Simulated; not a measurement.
GaP: from supercell energies to defect levels (Cd on the Ga site)

Method: DFT PBE, scalar-relativistic, plane waves, PAW. Settings: 420 eV cutoff, 2×2×2 k-mesh, Gaussian smearing of 0.01 eV, collinear spin in charge 0 alone.

Host crystal, relaxed:

```
Ga P
1.0
     0.00000    2.75256    2.75256
     2.75256    0.00000    2.75256
     2.75256    2.75256    0.00000
Ga P
1 1
Direct
  0.00000 0.00000 0.00000
  0.75000 0.75000 0.75000
```

The Cd on the Ga site was set at (0.000, 0.000, 0.000) of the host cell, in a supercell of 54 sites (1126 Å³), relaxed at fixed cell in each charge q, from a start with the atoms near it displaced at random. The host's Kohn–Sham gap is 1.58 eV and its static dielectric constant 12.9 (mean). For each charge: the supercell's free energy over the neutral one with q electrons exchanged at the valence band top, F(q) − F(0) + qE_v; the image-charge term; and the term that aligns the potential far from the defect with the host's.

```csv
q,F(q) − F(0) + qE_v (eV),image charge (eV),alignment (eV)
0,0.000,0.000,0.000
-1,0.207,0.156,-0.127
```

Task: Add the terms and find the levels between neighbouring charges, ε(q/q′) = [A(q′) − A(q)]/(q − q′), with and without the two corrections.

Result: A(q): 0.000 eV for 0, 0.236 eV for -1.
```tsv
level	corrected (eV over E_v)	uncorrected (eV)
(0/-1)	0.24	0.21
```

As a check, a point charge in a simple cubic cell of this volume has q²αe²/(2εL) = 0.153 q² eV (e² = 14.40 eV Å, α = 2.837, L = 10.40 Å); the shape of the real cell can change it somewhat. The term grows as q², so it pushes donor levels down and acceptor levels up. The program doubts the alignment for q = -1, so levels beside it are uncertain by about that term.

Task: Which of these charges is lowest with the Fermi level at the valence band top, at mid-gap and at the conduction band bottom?

Result: The line A(q) + qE_F that lies lowest gives the charge: 0 at E_F = 0.00 eV, -1 at E_F = 0.79 eV, -1 at E_F = 1.58 eV. In charge 0 the cell has partly filled levels, from a carrier spread over the host's bands, a defect level that the small cell broadens into a band, or a degenerate defect level, so the levels beside it are doubtful. Charges beyond those computed could lie lower near the band edges.

Task: The neutral defect forms at 1.53 eV with atoms taken from and returned to the elements. What are the formation energies at those three Fermi levels, and what share of sites would hold the defect at 1200 K with E_F at mid-gap, if the host still stood at that temperature?

Result: E_f = E_f(0) + A(q) + qE_F = 1.53, 0.98, 0.19 eV. In the dilute limit the share is exp(−E_f/k_BT) = exp(−0.978/0.1034) = 7.8×10⁻⁵, leaving out degeneracy and vibrational entropy. Both elements stand at their elemental potentials, a limit that the host or competing compounds often put out of reach. The small cell and the narrow Kohn–Sham gap leave errors of tenths of an eV or more, which change the share by orders of magnitude.

Cost: 3 runs of about 110 core-minutes in all, on Intel Xeon Processor @ 2.50GHz (Skylake/Cascade Lake) (shared hosts).